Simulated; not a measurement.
GaP: Sn on a Ga site

Level of theory: PBEsol, collinear spin where a state has unpaired electrons to hold, scalar-relativistic; plane waves to 420 eV (PAW set soft_2), k-mesh 2×2×2 shifted by half a step.

The relaxed host crystal (Kohn–Sham gap 1.45 eV over the whole zone):

```
CELL_PARAMETERS angstrom
0.00000 2.71922 2.71922
2.71922 0.00000 2.71922
2.71922 2.71922 0.00000
ATOMIC_POSITIONS crystal
Ga 0.00000 0.00000 0.00000
P 0.25000 0.25000 0.25000
```

Supercell of 32 atoms, rows of the matrix [[1,-3,1],[1,1,-3],[1,1,1]] times the cell vectors; Sn on a Ga site at (0.000, 0.000, 0.000) in fractions of the cell above. Atoms are relaxed at the host's cell; charged cells sit in a uniform background.

Distances from the Sn atom (Å), by shell of the perfect crystal:

```csv
shell,perfect crystal,charge +1,charge 0
4 P,2.35,2.49,2.50
```

```
charge  moment of the cell (μB)  moment on Sn (μB)  gap of the cell on the mesh (eV)                                carriers
    +1                     0.00               0.00                              2.13                       none in the bands
     0                     0.40               0.01                              0.00  in a band of the host or near its edge
```

On this mesh the host's own supercell has a gap of 2.18 eV.

Question: What do these numbers say about the valence and the carriers?

Answer: At charge 0 a carrier lies in a band of the host or at its edge (levels aligned by the semicore states), so it isn't shown to be bound to the defect (semilocal functionals spread carriers too far and can miss a bound one), and no level is taken from that state.

Question: Where are the charge-transition levels, and which charge is stable?

Answer: No transition between neighbouring charges can be given. Lowest charge for a Fermi level at the valence band top: +1, at mid gap: +1 (among the charges +1, 0). With the Fermi level at the valence band top the state +1 costs 0.57 eV, and 1.30 eV with the Fermi level at mid gap, which lies 0.73 eV above the valence band top; atoms are taken from and to the elements' standard states.

No formation energy is given for the neutral state, since the neutral cell holds a carrier in a band.

Caveats: semilocal functionals make gaps too small, which shifts levels too; small supercell, so energies and levels can be off by tenths of an eV; the atoms kept the symmetry of the start, so a distorted state could lie lower; the program doubts the potential alignment, as is usual in cells this small.

Timing: 6 of the runs behind this took 1.4 to 81 s of wall time each (median 6.3 s), on 8 threads of Arm Neoverse V1. Among them: PBEsol cell relaxation (2 atoms), 1.6 s; PBEsol phonon run, 6 s; PBEsol single point (32 atoms), 6.6 s; PBEsol relaxation (2 runs, 32 atoms), 20 to 81 s each. Launch command: `dft run input.yaml --threads 8 --pin off --max-ram 16384MiB --backend cpu --events-out ev --progress --plain --runs-dir out`. Each time covers all that its run computed. The machines were shared, and the program was a development build.
